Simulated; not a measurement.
HgF: one input, then a changed one

The cell comes from COD entry 9008977, which wasn't checked; take it as a given geometry.

First run: DFT, PBE, PAW with the program's default frozen-core files, scalar-relativistic.

Command: `dft run input.yaml --threads 1 --pin off --max-ram 4096MiB --backend cpu --events-out ev --progress --plain --runs-dir out` The run took 35 s on 1 thread of Arm Neoverse V2 (shared host), peak memory 0.55 GiB.

```yaml
crystal:
  lattice:
    - [-1.83, 1.83, 5.45]
    - [1.83, -1.83, 5.45]
    - [1.83, 1.83, -5.45]
  atoms:
    - { symbol: Hg, position: [0.111, 0.111, 0.0] }
    - { symbol: Hg, position: [0.889, 0.889, 0.0] }
    - { symbol: F, position: [0.323, 0.323, 0.0] }
    - { symbol: F, position: [0.677, 0.677, 0.0] }
kpoints:
  mp_grid: { grid: [10, 10, 10] }
  band_path:
    path:
      - [0.0, 0.0, 0.0]
      - [0.0, 0.0, 0.5]
      - [0.25, 0.25, 0.25]
      - [0.0, 0.5, 0.0]
      - [0.0, 0.0, 0.0]
      - [0.5, 0.5, -0.5]
      - [0.2781870213, 0.7218129787, -0.2781870213]
      - [-0.2781870213, 0.2781870213, 0.2781870213]
      - [0.0, 0.0, 0.0]
    npoints: 14
scf:
  occupations: { method: fermi_dirac, width: 0.02 }
hamiltonian:
  xc: pbe
  pseudopotentials: { kind: paw }
output:
  forces: true
  stress: true
  eigenvalues: true
  efg: { contact_densities: true }
  populations: true
  bader: true
  dos: { projected: true, de: 0.2, e_range: [-14, 8] }
  write_density: true
  write_potential: true
  elf: true
  volumetric_format: npy
```

Result: converged; pressure 3.96 GPa; largest force 2.554 eV/Å; gap on the k mesh 1.36 eV; 7 SCF iterations.

Spin–orbit coupling is left out, though it moves levels of the heavy atoms by tenths of an eV or more.

The input is then changed:

```diff
@@ -10,5 +10,5 @@
     - { symbol: F, position: [0.677, 0.677, 0.0] }
 kpoints:
-  mp_grid: { grid: [10, 10, 10] }
+  mp_grid: { grid: [8, 8, 8] }
   band_path:
     path:
@@ -34,9 +34,3 @@
   efg: { contact_densities: true }
   populations: true
-  bader: true
-  dos: { projected: true, de: 0.2, e_range: [-14, 8] }
-  write_density: true
-  write_potential: true
-  elf: true
-  volumetric_format: npy
```

Task: What does the second run give?

Result: It converged; energy at zero smearing 0.0 meV/atom from the first run; pressure 3.96 GPa; largest force 2.554 eV/Å; gap on the k mesh 1.37 eV; 7 SCF iterations.

The results part of its log:

```
SCF 1 converged in 7 iterations: F = -29242.586907 eV  dr2 = 2.77e-8
  greatest PAW one-centre occupation: 1.000 electrons in one spin orbital (limit 2), on the Hg atom at site 1 (counted from 0), in its partial waves of l = 0
NSCF: frozen V_eff on 113 k-points
SCF converged after 7 iterations
Free energy (F): -29242.586907 eV
Harris-Foulkes:  -29242.586907 eV  (|F-HF|=7.24e-10)
Internal energy: -29242.586907 eV  (E = F + TS)
E sigma→0 (E₀):  -29242.586907 eV
Fermi energy:    8.644860 eV
--- Per-component energies (eV) ---
  E_band       = -963.027954
  E_kinetic    = 1618.624848
  E_local      = -6826.883518  (includes V_loc(G=0)·N_el)
  E_nonlocal   = 295.079721
  E_hartree    = 2846.402052
  E_xc         = -598.708759
  E_vxc        = -726.675482  (∫ρ·V_xc dr)
  E_paw        = -20290.658967  (= ΣΔE_a)
  E_vpaw       = -1015.988636  (= ΣTr[D̂ρ^β])
  E_aug_tail   = 0.006057  (compensation charges beyond the density's cutoff)
  E_ewald      = -6286.448340
  E_smearing   = -0.000000  (= −TS)
  E_closure    = -0.000000  (closes the sum)
  Σ components = -29242.586907   (vs F -29242.586907, Δ=0.00e0)
--- Forces (eV/Å), atoms counted from 1 ---
  atom   1  Hg     0.00000000     0.00000000     2.55376086
  atom   2  Hg     0.00000000     0.00000000    -2.55376086
  atom   3  F     -0.00000000     0.00000000    -0.66755410
  atom   4  F      0.00000000    -0.00000000     0.66755410
  max |Σ_I F_I| component: 6.66e-16 eV/Å
--- Stress (GPa, compression-positive) ---
        2.216480       0.000000       0.000000
        0.000000       2.216480       0.000000
        0.000000       0.000000       7.449487
  P = ⅓ Tr σ = 3.9608 GPa (39.608 kbar)
--- PAW observables at the nuclei: V_zz in 10²¹ V/m², potentials from the cell's mean, atoms counted from 1 ---
  atom   1  Hg V_zz =   -28.829758   η = 0.0000   by run symmetry: allowed
            electrostatic potential = -16790.103802 V   contact ρ = 14129302.683483 e/Å³
  atom   2  Hg V_zz =   -28.829758   η = 0.0000   by run symmetry: allowed
            electrostatic potential = -16790.103802 V   contact ρ = 14129302.683483 e/Å³
  atom   3  F  V_zz =    +5.317123   η = 0.0000   by run symmetry: allowed
            electrostatic potential = -742.420787 V   contact ρ = 3129.713608 e/Å³
  atom   4  F  V_zz =    +5.317123   η = 0.0000   by run symmetry: allowed
            electrostatic potential = -742.420787 V   contact ρ = 3129.713608 e/Å³
--- Band table (eV; the first three rows and the last of 59) ---
  k-point 0: bands = ["-104.6495", "-104.6314", "-53.3997", "-53.1013", "-53.0738", "-53.0738", "-53.0459", "-53.0459", "-13.1611", "-12.8586", "1.1805", "2.7395", "2.7395", "3.0691", "3.3533", "3.6429", "3.6504", "3.6504", "3.9294", "4.2694", "4.2985", "4.6194", "5.6408", "5.9343", "5.9343", "5.9419", "5.9419", "11.4264", "13.9772", "17.8426", "17.8426", "20.5529", "21.0623"]
  k-point 1: bands = ["-104.6495", "-104.6314", "-53.3996", "-53.1013", "-53.0742", "-53.0742", "-53.0462", "-53.0462", "-13.1287", "-12.8688", "1.2071", "2.6505", "2.7016", "3.1527", "3.3009", "3.4362", "3.4826", "3.7045", "3.9987", "4.2614", "4.3463", "4.6506", "5.2767", "5.9299", "5.9424", "6.2050", "6.7794", "11.6510", "14.2458", "16.5292", "16.6261", "19.0554", "20.0308"]
  k-point 2: bands = ["-104.6495", "-104.6314", "-53.3993", "-53.1014", "-53.0753", "-53.0751", "-53.0471", "-53.0470", "-13.0540", "-12.8980", "1.2654", "2.4080", "2.6286", "3.1848", "3.2064", "3.3742", "3.4042", "3.8275", "4.0494", "4.2507", "4.4768", "4.6592", "5.4730", "5.8843", "5.8929", "6.6519", "7.4863", "12.1398", "14.3723", "14.8300", "15.8412", "17.6655", "17.9314"]
  k-point 58: bands = ["-104.6495", "-104.6314", "-53.3989", "-53.1021", "-53.0741", "-53.0741", "-53.0457", "-53.0457", "-13.1483", "-12.8671", "1.3803", "2.4655", "2.4655", "2.9976", "3.0726", "3.4308", "3.6817", "3.7051", "3.8884", "4.3014", "4.3014", "5.4776", "5.4776", "5.8902", "5.9734", "5.9734", "7.0709", "9.2879", "16.0157", "17.9808", "17.9808", "20.1800", "20.5753"]
--- Löwdin populations: 4 sites ---
  site symbol       q [e]
     0     Hg     19.1451
     1     Hg     19.1451
     2      F      7.7040
     3      F      7.7040
  spilling = 0.005590 (of n_electrons = 54.000000)
```
